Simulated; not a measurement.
Input and command of a calculation (plane waves; scalar-relativistic PAW potentials unless the input names others):

```yaml
crystal:
  lattice:
    - [3.9266235736, 0.0, 0.0]
    - [0.0, 3.9266235736, 0.0]
    - [0.0, 0.0, 22.8532471472]
  atoms:
    - { symbol: Mn, position: [0.0, 0.0, 0.3290934587], spin: 4.17 }
    - { symbol: Pt, position: [0.5, 0.5, 0.3295621716], spin: 0.16 }
    - { symbol: Pt, position: [0.0, 0.5, 0.4144162504], spin: 0.16 }
    - { symbol: Pt, position: [0.5, 0.0, 0.4144162504], spin: 0.16 }
    - { symbol: Mn, position: [0.0, 0.0, 0.4999999999], spin: 4.17 }
    - { symbol: Pt, position: [0.5, 0.5, 0.5], spin: 0.16 }
    - { symbol: Pt, position: [0.0, 0.5, 0.5855837495], spin: 0.16 }
    - { symbol: Pt, position: [0.5, 0.0, 0.5855837495], spin: 0.16 }
    - { symbol: Mn, position: [0.0, 0.0, 0.6709065413], spin: 4.17 }
    - { symbol: Pt, position: [0.5, 0.5, 0.6704378286], spin: 0.16 }
basis:
  ecutwfc: 420
kpoints:
  mp_grid: { grid: [9, 9, 1] }
hamiltonian:
  xcs: pbe
scf:
  occupations: { method: gaussian, width: 0.1 }
  max_iter: 80
output:
  forces: true
  eigenvalues: true
magnetization:
  spin_polarized: true
efield:
  axis: 3
  dipole_correction: true
  ramp_width: 0.04
```

```bash
dft run input.yaml --threads 2 --pin off --max-ram 5120MiB --backend cpu --events-out ev --progress --plain --runs-dir out
```

**Question.** Will this input run?

**Answer.** The program refuses it, because of a misspelt key (the key hamiltonian.xc typed as xcs). With the key spelt rightly it is accepted.

Abridged log:
```
Error: YAML parse error: error: line 22 column 3: unknown field `xcs`, expected one of xc, dispersion, noncollinear_xc, pseudopotentials, hubbard, deformation_potential_offset, integrals
  --> <input>:22:3
   |
20 |   mp_grid: { grid: [9, 9, 1] }
21 | hamiltonian:
22 |   xcs: pbe
   |   ^ unknown field `xcs`, expected one of xc, dispersion, noncollinear_xc, pseudopotentials, hubbard, deformation_potential_offset, integrals
23 | scf:
24 |   occupations: { method: gaussian, width: 0.1 }
   |
```